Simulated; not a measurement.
**Notes on Te3As2**

```
CELL_PARAMETERS angstrom
0.00000 3.99959 0.00000
7.14238 -1.99980 0.00000
0.87672 0.00000 -9.80989
ATOMIC_POSITIONS crystal
As 0.20260 0.40520 0.85920
As 0.79740 0.59480 0.14080
As 0.61330 0.22660 0.55940
As 0.38670 0.77340 0.44060
Te 0.02890 0.05780 0.71320
Te 0.97110 0.94220 0.28680
Te 0.77770 0.55540 0.66100
Te 0.22230 0.44460 0.33900
Te 0.37440 0.74880 0.96450
Te 0.62560 0.25120 0.03550
```

Level: PBE, no spin polarisation; 420 eV; 7×7×3 Γ-centred mesh; fermi-dirac occupations (width 0.1 eV); the program, fixed geometry.

**Question.** Which element gives electrons and which takes them?

**Answer.** Bader charges in e: Te -0.11 to -0.08, As +0.08 to +0.19. In the mean As gives up most and Te takes most, against the order of Pauling's electronegativities.

**Question.** Which orbitals make up the band edges?

**Answer.** Within 0.7 eV of the edges, the states project mainly on Te p (83 %) below the gap and on As p (46 %) and Te p (41 %) above it.

**Question.** What is the band gap?

**Answer.** The gap is 0.41 eV, indirect (the least direct gap found is 0.47 eV).

**Question.** Which atom feels the largest force, and which way?

**Answer.** The largest is on As3 (and as large on other atoms): 0.33 eV/Å, components (-0.09, 0.00, 0.32). It makes 128° with the line to a nearest neighbour, Te7 at 2.63 Å.

**Question.** Is it stable against the elements?

**Answer.** 0.00 eV an atom against the elements' usual phases (free molecules for gases, crystals otherwise, with no correction for O₂ or N₂), too near zero to call. Relaxing would lower it.

Origin: a database entry at a rescaled volume. Caveats: no spin-orbit coupling, which can shift this gap by tenths of an eV.

Cost: the run behind this (10 atoms in its input) took 3.6 min (wall time) on one thread (processor not recorded). The program was a development build.
